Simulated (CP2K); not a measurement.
**HfPbO3 under changes of volume**

One of the cells (14.351 Å³/atom); the others are scaled copies at fixed shape and fractional positions:

```xyz
5
Lattice="4.1555 0.0000 0.0000 0.0000 4.1555 0.0000 0.0000 0.0000 4.1555" Properties=species:S:1:pos:R:3 pbc="T T T"
Pb    0.0000    0.0000    0.0000
Hf    2.0777    2.0777    2.0777
O     2.0777    2.0777    0.0000
O     2.0777    0.0000    2.0777
O     0.0000    2.0777    2.0777
```

The cell comes from a database or a generator and needn't be the stable form of this composition.

- Program: CP2K 2026.2
- Functional: LDA
- Potentials or basis: GTH_POTENTIALS Pb GTH-PADE-q4, Hf GTH-PADE-q12, O GTH-PADE-q6; TZVP-MOLOPT-PBE-GTH basis
- Density cutoff: 8163 eV
- k mesh: 7 × 7 × 7
- Occupations: fermi-dirac, width 0.0259 eV
- Spin: no spin polarisation

```tsv
volume (Å³/atom)	energy over the lowest point (meV/atom)	pressure (GPa)	gap on the mesh (eV)
13.490	0.00	-16.8	2.69
13.777	32.31	-19.1	2.62
14.064	68.34	-21.1	2.54
14.351	107.76	-22.9	2.47
14.638	150.15	-24.4	2.41
14.925	195.18	-25.8	2.34
15.212	?	?	?
```

Task: What does the run at 15.212 Å³/atom give?

Result: Energy over the lowest point 242.54 meV/atom; pressure -27.0 GPa; gap on the mesh 2.28 eV.

Worked out: A Birch-Murnaghan fit of order 3 (a polynomial in V^(-2/3)) to the other rows has no minimum within the range. It gives 242.57 meV/atom at 15.212 Å³/atom, against the run's 242.54, and -dE/dV = -27.1 GPa, against -27.0. A straight line through the other rows of the gap, of slope -3.46 eV per unit of ln V, extrapolates to 2.27 eV, against the run's 2.28.

Energies are extrapolated to zero smearing.

Caveats: spin-orbit coupling is left out, which as a rule narrows the gap of such compounds by several tenths of an eV; an odd mesh through Γ misses points on the zone boundary, where band edges often lie; the basis of atomic orbitals isn't converged, which shifts pressures, moduli and gaps.

Run times: 7 timed runs behind this (LDA single point; inputs of 5 atoms) took 32 to 72 s of wall time each (median 51 s), on 2 MPI ranks of AMD EPYC 7R43 (Zen 3). Launch command: `OMP_NUM_THREADS=1 mpirun -n 2 cp2k.psmp -i hfpbo3_eos.inp -o hfpbo3_eos.out`. The hosts were shared, so the times are rough.
